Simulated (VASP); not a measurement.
# TiPt (Pm-3m) in VASP: equation of state

Aim: energy against volume of TiPt in PBE, for its equilibrium volume and stiffness.

All numbers are computed with VASP 6.6.1; they aren't measurements. Logs are shortened: lines on timing, memory, paths and dates and some standing lists are left out, and cuts for length are marked.

## (1) The structure

Symmetry: Pm-3m, No. 221, cubic system. Conventional cell: a = 3.192 Å, b = 3.192 Å, c = 3.192 Å, α = 90.00°, β = 90.00°, γ = 90.00°. Pt (site symmetry m-3m) is surrounded by 8 Ti at 2.76 Å. Around Ti (site symmetry m-3m) lie 8 Pt at 2.76 Å.

## (2) Equation of state, PBE, 15.29 Å³/atom (volume scaled by 0.94)

Contents of INCAR:

```
SYSTEM = TiPt
PREC     = Accurate       ! precision mode
ENCUT    = 520            ! plane-wave cutoff, eV
EDIFF    = 1E-7           ! SCF threshold, eV
ISMEAR   = -1             ! smearing method
SIGMA    = 0.05           ! smearing width, eV
LREAL    = .FALSE.        ! projectors in reciprocal space
LASPH    = .TRUE.         ! aspherical terms in the spheres
NELM     = 80             ! most SCF steps
ALGO     = Normal         ! electronic algorithm
ISIF     = 2              ! what is computed and relaxed
LWAVE    = .FALSE.        ! write WAVECAR
LCHARG   = .FALSE.        ! write CHGCAR
GGA      = PE             ! functional
NBANDS   = 18             ! bands
```

Contents of KPOINTS:

```
regular mesh
0
G
  8 8 8
  0 0 0
```

Contents of POSCAR:

```
TiPt
1.0
    3.1268388590      0.0000000000      0.0000000000
    0.0000000000      3.1268388590      0.0000000000
    0.0000000000      0.0000000000      3.1268388590
Pt Ti
1 1
Direct
    0.0000000000      0.0000000000      0.0000000000
    0.5000000000      0.5000000000      0.5000000000
```

Potentials or basis: VASP PAW PBE potentials, release 64 (Pt, Ti_sv).

The run is started by

```console
$ cat potpaw_PBE.64/Pt/POTCAR potpaw_PBE.64/Ti_sv/POTCAR > POTCAR
$ mpirun -np 1 vasp_std > vasp.out
```

OUTCAR:

```text
SYSTEM = TiPt
   PREC = Accurate
   ENCUT = 520
   EDIFF = 1E-7
   ISMEAR = -1
   LREAL = .FALSE.
   LASPH = .TRUE.
   NELM = 80
   ISIF = 2
   GGA = PE

 ion  position               nearest neighbor table
   1  0.000  0.000  0.000-   2 2.71   2 2.71   2 2.71   2 2.71   2 2.71   2 2.71   2 2.71   2 2.71

   2  0.500  0.500  0.500-   1 2.71   1 2.71   1 2.71   1 2.71   1 2.71   1 2.71   1 2.71   1 2.71

  LATTYP: Found a simple cubic cell.
 ALAT       =     3.1268388590

  Lattice vectors:

 A1 = (   3.1268388590,   0.0000000000,   0.0000000000)
 A2 = (   0.0000000000,   3.1268388590,   0.0000000000)
 A3 = (   0.0000000000,   0.0000000000,   3.1268388590)

Analysis of symmetry for initial positions (statically):
=====================================================================
 Subroutine PRICEL returns:
 Original cell was already a primitive cell.

 Routine SETGRP: Setting up the symmetry group for a
 simple cubic supercell.

 Subroutine GETGRP returns: Found 48 space group operations
 (whereof 48 operations were pure point group operations)
 out of a pool of 48 trial point group operations.

The static configuration has the point symmetry O_h .

Analysis of symmetry for dynamics (positions and initial velocities):
=====================================================================
 Subroutine PRICEL returns:
 Original cell was already a primitive cell.

 Routine SETGRP: Setting up the symmetry group for a
 simple cubic supercell.

 Subroutine GETGRP returns: Found 48 space group operations
 (whereof 48 operations were pure point group operations)
 out of a pool of 48 trial point group operations.

The dynamic configuration has the point symmetry O_h .

 Subroutine INISYM returns: Found 48 space group operations
 (whereof 48 operations are pure point group operations),
 and found     1 'primitive' translations

----------------------------------------------------------------------------------------

                                     Primitive cell

  volume of cell :      30.5715

  direct lattice vectors                    reciprocal lattice vectors
     3.126838859  0.000000000  0.000000000     0.319811812  0.000000000  0.000000000
     0.000000000  3.126838859  0.000000000     0.000000000  0.319811812  0.000000000
     0.000000000  0.000000000  3.126838859     0.000000000  0.000000000  0.319811812

  length of vectors
     3.126838859  3.126838859  3.126838859     0.319811812  0.319811812  0.319811812

  position of ions in fractional coordinates (direct lattice)
     0.000000000  0.000000000  0.000000000
     0.500000000  0.500000000  0.500000000

  ion indices of the primitive-cell ions
   primitive index   ion index
                 1           1
                 2           2

----------------------------------------------------------------------------------------

 KPOINTS: regular mesh

Automatic generation of k-mesh.
 Grid dimensions read from file:
 generate k-points for:    8    8    8

 Generating k-lattice:

  Cartesian coordinates                     Fractional coordinates (reciprocal lattice)
     0.039976476  0.000000000  0.000000000     0.125000000  0.000000000  0.000000000
     0.000000000  0.039976476  0.000000000     0.000000000  0.125000000  0.000000000
     0.000000000  0.000000000  0.039976476     0.000000000  0.000000000  0.125000000

  Length of vectors
     0.039976476  0.039976476  0.039976476

  Shift w.r.t. Gamma in fractional coordinates (k-lattice)
     0.000000000  0.000000000  0.000000000

 Subroutine IBZKPT returns following result:
 ===========================================

 Found     35 irreducible k-points:

 Following reciprocal coordinates:
            Coordinates               Weight
  0.000000  0.000000  0.000000      1.000000
  0.125000  0.000000  0.000000      6.000000
  0.250000  0.000000  0.000000      6.000000
  0.375000  0.000000  0.000000      6.000000
  0.500000  0.000000  0.000000      3.000000
  0.125000  0.125000  0.000000     12.000000
[... 27 lines left out ...]
  0.500000  0.500000  0.375000      6.000000
  0.500000  0.500000  0.500000      1.000000
   k-points           NKPTS =     35   k-points in BZ     NKDIM =     35   number of bands    NBANDS=     18
   number of dos      NEDOS =    301   number of ions     NIONS =      2
   total plane-waves  NPLWV =  13824
   dimension x,y,z NGX =    24 NGY =   24 NGZ =   24
   dimension x,y,z NGXF=    48 NGYF=   48 NGZF=   48
   ions per type =               1   1
   NGX,Y,Z   is equivalent  to a cutoff of  12.76, 12.76, 12.76 a.u.
   NGXF,Y,Z  is equivalent  to a cutoff of  25.52, 25.52, 25.52 a.u.
 SYSTEM =  TiPt
   PREC   = accura    normal or accurate (medium, high low for compatibility)
   ISTART =      0    job   : 0-new  1-cont  2-samecut
   ICHARG =      2    charge: 1-file 2-atom 10-const
   ISPIN  =      1    spin polarized calculation?
   LNONCOLLINEAR =      F non collinear calculations
   LSORBIT =      F    spin-orbit coupling
[... 77 lines left out ...]
[... 10 lines left out ...]
     17      21.6304      0.00000
     18      21.6304      0.00000

 k-point     4 :       0.3750    0.0000    0.0000
  band No.  band energies     occupation
      1     -46.5354      2.00000
      2     -22.8769      2.00000
      3     -22.6971      2.00000
      4     -22.6971      2.00000
      5       4.1643      2.00000
      6       5.8265      2.00000
[... 10 lines left out ...]
     17      24.0466      0.00000
     18      24.0466      0.00000

 k-point     5 :       0.5000    0.0000    0.0000
  band No.  band energies     occupation
      1     -46.5326      2.00000
      2     -22.9060      2.00000
      3     -22.6958      2.00000
      4     -22.6958      2.00000
      5       4.6762      2.00000
      6       6.0356      2.00000
[... 10 lines left out ...]
     17      25.7391      0.00000
     18      25.8199      0.00000

 k-point     6 :       0.1250    0.1250    0.0000
  band No.  band energies     occupation
      1     -46.5464      2.00000
      2     -22.7362      2.00000
      3     -22.7287      2.00000
      4     -22.7017      2.00000
      5       2.5779      2.00000
      6       5.2298      2.00000
[... 10 lines left out ...]
     17      18.5420      0.00000
     18      20.2787      0.00000

 k-point     7 :       0.2500    0.1250    0.0000
  band No.  band energies     occupation
      1     -46.5398      2.00000
      2     -22.8028      2.00000
      3     -22.7274      2.00000
      4     -22.6980      2.00000
      5       3.3755      2.00000
      6       5.5389      2.00000
[... 10 lines left out ...]
     17      20.0930      0.00000
     18      21.9821      0.00000

 k-point     8 :       0.3750    0.1250    0.0000
  band No.  band energies     occupation
      1     -46.5331      2.00000
      2     -22.8718      2.00000
      3     -22.7230      2.00000
      4     -22.6943      2.00000
      5       4.3384      2.00000
      6       5.9136      2.00000
[... 10 lines left out ...]
     17      21.8988      0.00000
     18      24.2159      0.00000
[... 460 lines left out ...]
     17      17.7258      0.00000
     18      20.8373      0.00000

 k-point    31 :       0.5000    0.5000    0.2500
  band No.  band energies     occupation
      1     -46.5089      2.00000
      2     -22.8637      2.00000
      3     -22.8637      2.00000
      4     -22.7686      2.00000
      5       5.3897      2.00000
      6       6.1583      2.00000
[... 10 lines left out ...]
     17      16.5901      0.00000
     18      20.1417      0.00000

 k-point    32 :       0.3750    0.3750    0.3750
  band No.  band energies     occupation
      1     -46.5077      2.00000
      2     -22.8378      2.00000
      3     -22.8378      2.00000
      4     -22.8350      2.00000
      5       5.7890      2.00000
      6       6.1539      2.00000
[... 10 lines left out ...]
     17      18.6787      0.00000
     18      18.6787      0.00000

 k-point    33 :       0.5000    0.3750    0.3750
  band No.  band energies     occupation
      1     -46.5053      2.00000
      2     -22.8633      2.00000
      3     -22.8368      2.00000
      4     -22.8334      2.00000
      5       5.7642      2.00000
      6       6.0701      2.00000
[... 10 lines left out ...]
     17      17.9480      0.00000
     18      20.0897      0.00000

 k-point    34 :       0.5000    0.5000    0.3750
  band No.  band energies     occupation
      1     -46.5028      2.00000
      2     -22.8617      2.00000
      3     -22.8617      2.00000
      4     -22.8340      2.00000
      5       5.8049      2.00000
      6       6.0544      2.00000
[... 10 lines left out ...]
     17      18.0397      0.00000
     18      20.1467      0.00000

 k-point    35 :       0.5000    0.5000    0.5000
  band No.  band energies     occupation
      1     -46.5003      2.00000
      2     -22.8609      2.00000
      3     -22.8609      2.00000
      4     -22.8609      2.00000
      5       5.9809      2.00000
      6       5.9809      2.00000
[... 10 lines left out ...]
     17      19.5620      0.00000
     18      19.5620      0.00000

------------------------ aborting loop because EDIFF is reached ----------------------------------------

  FORCE on cell =-STRESS in cart. coord.  units (eV):
  Direction    XX          YY          ZZ          XY          YZ          ZX
  --------------------------------------------------------------------------------------
  -------------------------------------------------------------------------------------
  Total        1.9453812      1.9453812      1.9453812     -0.0000000     -0.0000000     -0.0000000
  in kB      101.9527145    101.9527145    101.9527145     -0.0000000     -0.0000000     -0.0000000
  external PRESSURE =     101.9527145 kB  Pullay stress =       0.0000000 kB

 VOLUME and BASIS-vectors are now :
 -----------------------------------------------------------------------------
  energy-cutoff  :      520.00
  volume of cell :       30.57
      direct lattice vectors                 reciprocal lattice vectors
     3.126838859  0.000000000  0.000000000     0.319811812  0.000000000  0.000000000
     0.000000000  3.126838859  0.000000000     0.000000000  0.319811812  0.000000000
     0.000000000  0.000000000  3.126838859     0.000000000  0.000000000  0.319811812

 POSITION                                       TOTAL-FORCE (eV/Angst)
 -----------------------------------------------------------------------------------
      0.00000      0.00000      0.00000         0.000000      0.000000      0.000000
      1.56342      1.56342      1.56342         0.000000      0.000000      0.000000
 -----------------------------------------------------------------------------------
    total drift:                                0.000000      0.000000     -0.000000

  FREE ENERGIE OF THE ION-ELECTRON SYSTEM (eV)
  ---------------------------------------------------
  free  energy   TOTEN  =       -15.4540253822 eV

  energy  without entropy=      -15.4268686777  energy(sigma->0) =      -15.44044703
```

Run time: 11 s. Hardware: 1 thread of AMD EPYC 9R45 (Zen 5), shared host; peak memory 0.11 GiB.

What came out:

```
Free energy            : -15.4540 eV
Pressure               : 10.2 GPa
Band gap on the k mesh : none (metal or under the smearing width)
```

## (3) Equation of state, PBE, 15.61 Å³/atom (volume scaled by 0.96)

Contents of INCAR:

```
  ALGO = Normal
  EDIFF = 1E-7
  ENCUT = 520
  GGA = PE
  ISIF = 2
  ISMEAR = -1
  LASPH = T
  LCHARG = F
  LREAL = F
  LWAVE = F
  NBANDS = 18
  NELM = 80
  PREC = Accurate
  SIGMA = 0.05
```

Contents of KPOINTS:

```
k-points
0
Gamma
  8 8 8
```

Contents of POSCAR:

```
TiPt
1.0
    3.1488595765      0.0000000000      0.0000000000
    0.0000000000      3.1488595765      0.0000000000
    0.0000000000      0.0000000000      3.1488595765
Pt Ti
1 1
Direct
    0.0000000000      0.0000000000      0.0000000000
    0.5000000000      0.5000000000      0.5000000000
```

Potentials or basis: VASP PAW PBE potentials, release 64 (Pt, Ti_sv).

The run is started by

```console
$ cat potpaw_PBE.64/Pt/POTCAR potpaw_PBE.64/Ti_sv/POTCAR > POTCAR
$ mpirun -np 1 vasp_std > vasp.out
```

Wall time 10 s (1 thread of AMD EPYC 9R45 (Zen 5), shared host); peak memory 0.12 GiB.

Results (log left out):

```
Free energy            : -15.4863 eV
Pressure               : 5.6 GPa
Band gap on the k mesh : none (metal or under the smearing width)
```

## (4) Equation of state, PBE, 15.94 Å³/atom (volume scaled by 0.98)

Contents of INCAR:

```
SYSTEM = TiPt
  PREC = Accurate
  ENCUT = 520
  EDIFF = 1E-7
  ISMEAR = -1
  SIGMA = 0.05
  LREAL = .FALSE.
  LASPH = .TRUE.
  NELM = 100
  ALGO = Normal
  ISIF = 2
  LWAVE = .FALSE.
  LCHARG = .FALSE.
  GGA = PE
  NBANDS = 18
```

Contents of KPOINTS:

```
Automatic mesh
0
G
  8 8 8
  0 0 0
```

Contents of POSCAR:

```
TiPt
1.0
    3.1705765357      0.0000000000      0.0000000000
    0.0000000000      3.1705765357      0.0000000000
    0.0000000000      0.0000000000      3.1705765357
Pt Ti
1 1
Direct
    0.0000000000      0.0000000000      0.0000000000
    0.5000000000      0.5000000000      0.5000000000
```

The run is started by

```console
$ cat potpaw_PBE.64/Pt/POTCAR potpaw_PBE.64/Ti_sv/POTCAR > POTCAR
$ mpirun -np 1 vasp_std > vasp.out
```

Run time: 12 s. Hardware: 1 thread of AMD EPYC 9R45 (Zen 5), shared host; peak memory 0.12 GiB.

It converged, with:

| Item | Value |
| --- | --- |
| Free energy | -15.5010 eV |
| Pressure | 1.5 GPa |
| Band gap on the k mesh | none (metal or under the smearing width) |

## (5) Equation of state, PBE, 16.59 Å³/atom (volume scaled by 1.02)

Contents of INCAR:

```
PREC     = Accurate       # precision mode
ENCUT    = 520            # plane-wave cutoff, eV
EDIFF    = 1E-7           # SCF threshold, eV
ISMEAR   = -1             # smearing method
SIGMA    = 0.05           # smearing width, eV
LREAL    = False          # projectors in reciprocal space
LASPH    = True           # aspherical terms in the spheres
NELM     = 100            # most SCF steps
ALGO     = Normal         # electronic algorithm
ISIF     = 2              # what is computed and relaxed
LWAVE    = False          # write WAVECAR
LCHARG   = False          # write CHGCAR
GGA      = PE             # functional
NBANDS   = 18             # bands
```

Contents of KPOINTS:

```
regular mesh
0
Gamma
  8 8 8
```

Contents of POSCAR:

```
TiPt
1.0
    3.2131396889      0.0000000000      0.0000000000
    0.0000000000      3.2131396889      0.0000000000
    0.0000000000      0.0000000000      3.2131396889
Pt Ti
1 1
Direct
    0.0000000000      0.0000000000      0.0000000000
    0.5000000000      0.5000000000      0.5000000000
```

The run is started by

```console
$ cat potpaw_PBE.64/Pt/POTCAR potpaw_PBE.64/Ti_sv/POTCAR > POTCAR
$ mpirun -np 1 vasp_std > vasp.out
```

Run time: 12 s. Hardware: 1 thread of AMD EPYC 9R45 (Zen 5), shared host; peak memory 0.12 GiB.

Results (log left out):

```yaml
Free_energy: -15.4849 eV
Pressure: -5.4 GPa
Band_gap_on_the_k_mesh: none (metal or under the smearing width)
```

## (6) Equation of state, PBE, 16.91 Å³/atom (volume scaled by 1.04)

Contents of INCAR:

```
  ALGO = Normal
  EDIFF = 1E-7
  ENCUT = 520
  GGA = PE
  ISIF = 2
  ISMEAR = -1
  LASPH = T
  LCHARG = F
  LREAL = F
  LWAVE = F
  NBANDS = 18
  NELM = 80
  PREC = Accurate
  SIGMA = 0.05
```

Contents of KPOINTS:

```
k-points
0
Gamma
  8 8 8
```

Contents of POSCAR:

```
TiPt
1.0
    3.2340048170      0.0000000000      0.0000000000
    0.0000000000      3.2340048170      0.0000000000
    0.0000000000      0.0000000000      3.2340048170
Pt Ti
1 1
Direct
    0.0000000000      0.0000000000      0.0000000000
    0.5000000000      0.5000000000      0.5000000000
```

Potentials or basis: VASP PAW PBE potentials, release 64 (Pt, Ti_sv).

The run is started by

```console
$ cat potpaw_PBE.64/Pt/POTCAR potpaw_PBE.64/Ti_sv/POTCAR > POTCAR
$ mpirun -np 1 vasp_std > vasp.out
```

Run time: 12 s. Hardware: 1 thread of AMD EPYC 9R45 (Zen 5), shared host; peak memory 0.12 GiB.

Results (log left out):

- Free energy: -15.4574 eV
- Pressure: -8.3 GPa
- Band gap on the k mesh: none (metal or under the smearing width)

## (7) Equation of state, PBE, 17.24 Å³/atom (volume scaled by 1.06)

Contents of INCAR:

```
SYSTEM = TiPt
ALGO = Normal ; EDIFF = 1E-7
ENCUT = 520 ; GGA = PE
ISIF = 2 ; ISMEAR = -1
LASPH = .TRUE. ; LCHARG = .FALSE.
LREAL = .FALSE. ; LWAVE = .FALSE.
NBANDS = 18 ; NELM = 60
PREC = Accurate ; SIGMA = 0.05
```

Contents of KPOINTS:

```
k-points
0
G
  8 8 8
  0 0 0
```

Contents of POSCAR:

```
TiPt
1.0
    3.2546041292      0.0000000000      0.0000000000
    0.0000000000      3.2546041292      0.0000000000
    0.0000000000      0.0000000000      3.2546041292
Pt Ti
1 1
Direct
    0.0000000000      0.0000000000      0.0000000000
    0.5000000000      0.5000000000      0.5000000000
```

The run is started by

```console
$ cat potpaw_PBE.64/Pt/POTCAR potpaw_PBE.64/Ti_sv/POTCAR > POTCAR
$ mpirun -np 1 vasp_std > vasp.out
```

It took 12 s on 1 thread of AMD EPYC 9R45 (Zen 5), shared host; peak memory 0.12 GiB.

The run converged. Its results:

```
Free energy            : -15.4186 eV
Pressure               : -10.9 GPa
Band gap on the k mesh : none (metal or under the smearing width)
```

## (8) Equation of state, PBE

Potentials or basis: VASP PAW PBE potentials, release 64 (Pt, Ti_sv).

This step only gathers the single runs of the series.

Results:

| Item | Value |
| --- | --- |
| Equilibrium volume | 16.08 Å³/atom |
| Bulk modulus | 182 GPa |
| Pressure derivative of the bulk modulus | 4.6 |

Energy against volume, from the lowest point:
```
volume (Å³/atom)  energy (meV/atom)
          15.286              23.50
          15.611               7.36
          15.936               0.00
          16.261               0.50
          16.587               8.05
          16.912              21.84
          17.237              41.24
```

The run has no spin-orbit coupling, so splittings on Pt are missing.
